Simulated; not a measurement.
TlI: the effect of functional

Crystal: TlI.

```
Tl I
1.0
     4.16982    0.00000    0.00000
     0.00000    4.16982    0.00000
     0.00000    0.00000    4.16982
Tl I
1 1
Direct
  0.00000 0.00000 0.00000
  0.50000 0.50000 0.50000
```

The cell isn't the ideal one: volume scaled by 0.98.

Alike in all runs:

| Property | Result |
| --- | --- |
| Program | unnamed code |
| Task | single point |
| Potentials or basis | all-electron LAPW, scalar-relativistic |
| Cutoff | 130 eV (chosen from the basis error) |
| Basis error allowed | 0.001 eV/atom |
| k mesh | 6 × 6 × 6 |
| Occupations | fermi-dirac, width 0.05 eV |
| Spin | no spin polarisation |

Task: One run gave: gap on the mesh 1.45 eV; pressure -0.5 GPa. Which functional did it use?
A. LDA
B. PBEsol
C. r2SCAN

Result: B.

| functional | gap on the mesh (eV) | pressure (GPa) |
| --- | --- | --- |
| LDA | 1.40 | -1.8 |
| PBEsol | 1.45 | -0.5 |
| r2SCAN | 1.89 | 1.2 |

Caveats: spin-orbit coupling is left out, which as a rule narrows the gap of such compounds by several tenths of an eV.

A k mesh can miss the band edges.

Wall time of the runs with 2 atoms in the input: PBEsol single point, 4 s; LDA single point, 4.2 s; r2SCAN single point, 6.2 s. They ran on one thread of Intel Xeon Platinum 8488C (Sapphire Rapids). The times give a sense of scale, and aren't a controlled comparison. The hosts were shared with other jobs. The program was a development build.
